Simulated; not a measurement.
# VPbO3 (P4mm): one cell, many starting occupations (series 2), part 2 of 2

Aim: start the open shells of VPbO3 (P4mm) from different occupation matrices at one fixed cell, and see in which states the SCF ends. Cell and atoms stay fixed.

DFT PBE+U (U = 7 eV, J = 0.5 eV on V d), plane waves, PAW, no spin–orbit coupling unless a run says so. Earlier steps stand in the parts before.

## (3) Random orbitals: single harmonics, second filling

The input, input.yaml:

```yaml
crystal:
  lattice:
    - [3.80004987, 0.0, 0.0]
    - [0.0, 3.80004987, 0.0]
    - [0.0, 0.0, 4.67029984]
  atoms:
    - { symbol: V, position: [0.0, 0.0, 0.0], spin: 1.0, spin_axis: [1.0, 0.0, 0.0] }
    - { symbol: Pb, position: [0.5, 0.5, 0.5708] }
    - { symbol: O, position: [0.5, 0.0, 0.8806] }
    - { symbol: O, position: [0.0, 0.5, 0.8806] }
    - { symbol: O, position: [0.0, 0.0, 0.358] }
basis:
  ecutwfc: 420
  ecutrho_ratio: 4
kpoints:
  mp_grid: { grid: [5, 5, 4] }
hamiltonian:
  xc: pbe
  hubbard:
    sites:
      - { site: 0, l: d, u: 7.0, j: 0.5, starting_ns: [{ occupation_matrix: s0 }] }
    occupation_matrices:
      s0:
        spinor_matrix:
          - [[0.02, 0.0], [0.0, 0.0], [0.0, 0.0], [0.0, 0.0], [0.0, 0.0], [0.0, 0.0], [0.0, 0.0], [0.0, 0.0], [0.0, 0.0], [0.0, 0.0]]
          - [[0.0, 0.0], [0.495, 0.0], [0.0, 0.0], [0.0, 0.0], [0.0, 0.0], [0.0, 0.0], [0.475, 0.0], [0.0, 0.0], [0.0, 0.0], [0.0, 0.0]]
          - [[0.0, 0.0], [0.0, 0.0], [0.02, 0.0], [0.0, 0.0], [0.0, 0.0], [0.0, 0.0], [0.0, 0.0], [0.0, 0.0], [0.0, 0.0], [0.0, 0.0]]
          - [[0.0, 0.0], [0.0, 0.0], [0.0, 0.0], [0.02, 0.0], [0.0, 0.0], [0.0, 0.0], [0.0, 0.0], [0.0, 0.0], [0.0, 0.0], [0.0, 0.0]]
          - [[0.0, 0.0], [0.0, 0.0], [0.0, 0.0], [0.0, 0.0], [0.02, 0.0], [0.0, 0.0], [0.0, 0.0], [0.0, 0.0], [0.0, 0.0], [0.0, 0.0]]
          - [[0.0, 0.0], [0.0, 0.0], [0.0, 0.0], [0.0, 0.0], [0.0, 0.0], [0.02, 0.0], [0.0, 0.0], [0.0, 0.0], [0.0, 0.0], [0.0, 0.0]]
          - [[0.0, 0.0], [0.475, 0.0], [0.0, 0.0], [0.0, 0.0], [0.0, 0.0], [0.0, 0.0], [0.495, 0.0], [0.0, 0.0], [0.0, 0.0], [0.0, 0.0]]
          - [[0.0, 0.0], [0.0, 0.0], [0.0, 0.0], [0.0, 0.0], [0.0, 0.0], [0.0, 0.0], [0.0, 0.0], [0.02, 0.0], [0.0, 0.0], [0.0, 0.0]]
          - [[0.0, 0.0], [0.0, 0.0], [0.0, 0.0], [0.0, 0.0], [0.0, 0.0], [0.0, 0.0], [0.0, 0.0], [0.0, 0.0], [0.02, 0.0], [0.0, 0.0]]
          - [[0.0, 0.0], [0.0, 0.0], [0.0, 0.0], [0.0, 0.0], [0.0, 0.0], [0.0, 0.0], [0.0, 0.0], [0.0, 0.0], [0.0, 0.0], [0.02, 0.0]]
    ns_hold: until_converged
scf:
  occupations: { method: gaussian, width: 0.05 }
  lower_state_search: "off"
  max_iter: 150
output:
  forces: true
  stress: true
  eigenvalues: true
  populations: true
  hubbard: { sites: [{ site: 0, l: d }] }
magnetization:
  noncollinear: true
  spin_orbit: true
```

The typed matrices are held until the SCF converges, then released. This run includes spin–orbit coupling.

Command:

```sh
dft run input.yaml --threads 4 --pin off --max-ram 6144MiB --backend cpu --events-out ev --progress --plain --runs-dir out
```

The log of the run, shortened:

```text
Warning: output.stress: scf.convergence.dr2_threshold = 1e-7 eV (the SCF's general default) is looser than the 5e-10 eV advised for a printed stress (1e-10 eV for each atom of the cell: 5). What an SCF threshold leaves in a stress goes as its square root, and in the free energy as the [...]
Warning: RAYON_NUM_THREADS=4 ignored (pool sized by the plan → 4); use --threads N
V: projections on atomic orbitals take those of the free atom [Ne] 3s2 3p6 3d3 4s2, of charge +0.00 (hamiltonian.pseudopotentials.projection_atoms); the dataset's partial waves leave at most 4.1e-10 of an orbital's norm unspanned inside its sphere
Pb: projections on atomic orbitals take those of the free atom [Xe 4f14] 5d10 6s2 6p2, of charge +0.00 (hamiltonian.pseudopotentials.projection_atoms); the dataset's partial waves leave at most 4.5e-6 of an orbital's norm unspanned inside its sphere
O: projections on atomic orbitals take those of the free atom [He] 2s2 2p4, of charge +0.00 (hamiltonian.pseudopotentials.projection_atoms); the dataset's partial waves leave at most 1.5e-11 of an orbital's norm unspanned inside its sphere
[...]
Pseudopotentials: kind: paw_fr
[...]
WARN: hamiltonian.hubbard: on 1 of 1 specified blocks the occupation matrix of this SCF's result fails the test of the specified filling. At site 0 (sites count from 0 in the list of atoms of the cell that this SCF solves) the least filled combination of the orbitals specified full has [...]
  atom   3  O      0.00000000     0.00000000    -0.10497198
  atom   4  O      0.00000000     0.00000000    -0.10500687
  atom   5  O      0.00000000     0.00000000    -0.16076649
[...]
--- Stress (GPa, compression-positive) ---
        6.936976       0.000000       0.000000
        0.000000       6.938778       0.000000
        0.000000       0.000000       4.768818
  P = ⅓ Tr σ = 6.2149 GPa (62.149 kbar)
--- Band table (eV; the first three rows and the last of 45) ---
[...]
Occupation matrices written to <dir>
--- Löwdin populations: 5 sites ---
  site symbol       q [e]
     0      V     11.4556
     1     Pb     13.1360
     2      O      6.8092
     3      O      6.8092
     4      O      6.6086
  spilling = 0.004029 (of n_electrons = 45.000000)
--- Occupation matrices: 1 shell (run DFT+U table (all-electron-ortho-atomic); ε = 1.32e-2) ---
  V0 d_3D: site group C4v (4mm)
  V0 d_3D spinor Tr n = 3.0869  λ = 0.064 0.193 0.193 0.234 0.238 0.250 0.250 0.301 0.369 0.993  [xy 1.00 E3/2(1.00) | 2× xz 0.50 E3/2(0.51) | 4× x2-y2 0.50 E3/2(0.74) | z2 1.00 E1/2(1.00) | z2 1.00 E1/2(1.00) | xy 1.00 E3/2(1.00)]
  specified occupation → V0 d_3D spinor: matrix, ‖Δ‖_F = 1.3692, Tr Δ = -1.9369, displaced = 1.6883, d_λ = 0.6802; orbital distance = 1.4141
  Tr n, λ and their labels are of the run-group-symmetrised matrices; stabiliser: 4 of 16 elements of G0×{1,Θ} (closed), max defect 5.5e-16 at τ = 2.8e-3
```

Run time: 3.3 min. Hardware: 4 threads of Arm Neoverse V2, shared host; peak memory 1.5 GiB.

It ends with a gap on the mesh of 1.85 eV, pressure 6.2 GPa, moments in spheres V1 (0.76, 0.00, 0.00) μB, largest force component 0.82 eV/Å, 2 symmetry operations imposed. The program reports that the typed filling wasn't kept.

The shells' filling, with natural orbitals sorted by occupation:

```csv
shell,channel,electrons,over 0.8,0.2 to 0.8,under 0.2
V 3d (atom 1),both spins,3.09,1,6,3
```

Spin moments on the atoms, as numbers:

```csv
atom,x (μB),y (μB),z (μB)
V1,0.76,0.00,0.00
O5,-0.09,0.00,0.00
```

## (4) Random orbitals: single harmonics, first filling

input.yaml: that of step 3 with these lines changed.

```diff
@@ -24,4 +24,4 @@
         spinor_matrix:
-          - [[0.02, 0.0], [0.0, 0.0], [0.0, 0.0], [0.0, 0.0], [0.0, 0.0], [0.0, 0.0], [0.0, 0.0], [0.0, 0.0], [0.0, 0.0], [0.0, 0.0]]
-          - [[0.0, 0.0], [0.495, 0.0], [0.0, 0.0], [0.0, 0.0], [0.0, 0.0], [0.0, 0.0], [0.475, 0.0], [0.0, 0.0], [0.0, 0.0], [0.0, 0.0]]
+          - [[0.495, 0.0], [0.0, 0.0], [0.0, 0.0], [0.0, 0.0], [0.0, 0.0], [0.475, 0.0], [0.0, 0.0], [0.0, 0.0], [0.0, 0.0], [0.0, 0.0]]
+          - [[0.0, 0.0], [0.02, 0.0], [0.0, 0.0], [0.0, 0.0], [0.0, 0.0], [0.0, 0.0], [0.0, 0.0], [0.0, 0.0], [0.0, 0.0], [0.0, 0.0]]
           - [[0.0, 0.0], [0.0, 0.0], [0.02, 0.0], [0.0, 0.0], [0.0, 0.0], [0.0, 0.0], [0.0, 0.0], [0.0, 0.0], [0.0, 0.0], [0.0, 0.0]]
@@ -29,4 +29,4 @@
           - [[0.0, 0.0], [0.0, 0.0], [0.0, 0.0], [0.0, 0.0], [0.02, 0.0], [0.0, 0.0], [0.0, 0.0], [0.0, 0.0], [0.0, 0.0], [0.0, 0.0]]
-          - [[0.0, 0.0], [0.0, 0.0], [0.0, 0.0], [0.0, 0.0], [0.0, 0.0], [0.02, 0.0], [0.0, 0.0], [0.0, 0.0], [0.0, 0.0], [0.0, 0.0]]
-          - [[0.0, 0.0], [0.475, 0.0], [0.0, 0.0], [0.0, 0.0], [0.0, 0.0], [0.0, 0.0], [0.495, 0.0], [0.0, 0.0], [0.0, 0.0], [0.0, 0.0]]
+          - [[0.475, 0.0], [0.0, 0.0], [0.0, 0.0], [0.0, 0.0], [0.0, 0.0], [0.495, 0.0], [0.0, 0.0], [0.0, 0.0], [0.0, 0.0], [0.0, 0.0]]
+          - [[0.0, 0.0], [0.0, 0.0], [0.0, 0.0], [0.0, 0.0], [0.0, 0.0], [0.0, 0.0], [0.02, 0.0], [0.0, 0.0], [0.0, 0.0], [0.0, 0.0]]
           - [[0.0, 0.0], [0.0, 0.0], [0.0, 0.0], [0.0, 0.0], [0.0, 0.0], [0.0, 0.0], [0.0, 0.0], [0.02, 0.0], [0.0, 0.0], [0.0, 0.0]]
```

The typed matrices are held until the SCF converges, then released. This run includes spin–orbit coupling.

Command:

```sh
dft run input.yaml --threads 4 --pin off --max-ram 6144MiB --backend cpu --events-out ev --progress --plain --runs-dir out
```

The log of the run, shortened:

```text
Warning: output.stress: scf.convergence.dr2_threshold = 1e-7 eV (the SCF's general default) is looser than the 5e-10 eV advised for a printed stress (1e-10 eV for each atom of the cell: 5). What an SCF threshold leaves in a stress goes as its square root, and in the free energy as the [...]
Warning: RAYON_NUM_THREADS=4 ignored (pool sized by the plan → 4); use --threads N
V: projections on atomic orbitals take those of the free atom [Ne] 3s2 3p6 3d3 4s2, of charge +0.00 (hamiltonian.pseudopotentials.projection_atoms); the dataset's partial waves leave at most 4.1e-10 of an orbital's norm unspanned inside its sphere
Pb: projections on atomic orbitals take those of the free atom [Xe 4f14] 5d10 6s2 6p2, of charge +0.00 (hamiltonian.pseudopotentials.projection_atoms); the dataset's partial waves leave at most 4.5e-6 of an orbital's norm unspanned inside its sphere
O: projections on atomic orbitals take those of the free atom [He] 2s2 2p4, of charge +0.00 (hamiltonian.pseudopotentials.projection_atoms); the dataset's partial waves leave at most 1.5e-11 of an orbital's norm unspanned inside its sphere
[...]
Pseudopotentials: kind: paw_fr
[...]
WARN: hamiltonian.hubbard: on 1 of 1 specified blocks the occupation matrix of this SCF's result fails the test of the specified filling. At site 0 (sites count from 0 in the list of atoms of the cell that this SCF solves) the least filled combination of the orbitals specified full has [...]
  atom   3  O      0.00000000     0.00000000    -0.10499706
  atom   4  O      0.00000000     0.00000000    -0.10503343
  atom   5  O      0.00000000     0.00000000    -0.16072929
[...]
--- Stress (GPa, compression-positive) ---
        6.937071       0.000000       0.000000
        0.000000       6.938958       0.000000
        0.000000       0.000000       4.768996
  P = ⅓ Tr σ = 6.2150 GPa (62.150 kbar)
--- Band table (eV; the first three rows and the last of 45) ---
[...]
Occupation matrices written to <dir>
--- Löwdin populations: 5 sites ---
  site symbol       q [e]
     0      V     11.4556
     1     Pb     13.1360
     2      O      6.8092
     3      O      6.8092
     4      O      6.6086
  spilling = 0.004029 (of n_electrons = 45.000000)
--- Occupation matrices: 1 shell (run DFT+U table (all-electron-ortho-atomic); ε = 6.40e-4) ---
  V0 d_3D: site group C4v (4mm)
  V0 d_3D spinor Tr n = 3.0869  λ = 0.064 0.193 0.193 0.234 0.238 0.250 0.250 0.301 0.369 0.993  [xy 1.00 E3/2(1.00) | 2× xz 0.50 E3/2(0.51) | x2-y2 1.00 E3/2(1.00) | x2-y2 1.00 E3/2(1.00) | 2× yz 0.50 E1/2(0.51) | z2 1.00 E1/2(1.00) | z2 1.00 E1/2(1.00) | xy 1.00 E3/2(1.00)]
  specified occupation → V0 d_3D spinor: matrix, ‖Δ‖_F = 1.2844, Tr Δ = -1.9369, displaced = 1.5699, d_λ = 0.6802; orbital distance = 1.4142
  Tr n, λ and their labels are of the run-group-symmetrised matrices; stabiliser: 4 of 16 elements of G0×{1,Θ} (closed), max defect 5.5e-16 at τ = 1.4e-4
```

Wall time 1.8 min (4 threads of Arm Neoverse V2, shared host); peak memory 1 GiB.

It ends with a gap on the mesh of 1.85 eV, pressure 6.2 GPa, moments in spheres V1 (0.76, 0.00, 0.00) μB, largest force component 0.82 eV/Å, 2 symmetry operations imposed. The program reports that the typed filling wasn't kept.

The shells' filling, with natural orbitals sorted by occupation:

```csv
shell,channel,electrons,over 0.8,0.2 to 0.8,under 0.2
V 3d (atom 1),both spins,3.09,1,6,3
```

Spin moments on the atoms, as numbers:

```csv
atom,x (μB),y (μB),z (μB)
V1,0.76,0.00,0.00
O5,-0.09,0.00,0.00
```

## (5) The states in order of energy

What follows sums up all 2 parts.

Energies count from the lowest free state with spin–orbit coupling and have the smearing extrapolated to zero.

| start | energy (meV/atom) | gap (eV) | pressure (GPa) | largest moment (μB) | SCF cycles | time |
| --- | --- | --- | --- | --- | --- | --- |
| random orbitals: single harmonics, first filling | 0.0 | 1.85 | 6.2 | 0.76 | 49 | 1.8 min |
| random orbitals: single harmonics, first filling (earlier series) | 0.0 | 1.85 | 6.2 | 0.76 | 34 | 79 s |
| random orbitals: single harmonics, second filling | 0.0 | 1.85 | 6.2 | 0.76 | 60 | 3.3 min |
| from atoms, default search | 0.0 | 1.85 | 6.2 | 0.76 | 27 | 52 s |

The 4 free runs with spin–orbit coupling end within about 1 meV/atom of each other. The run with the program's default settings reaches the lowest one found. The lowest state found need not be the ground state, and the geometry wasn't relaxed for any of them.
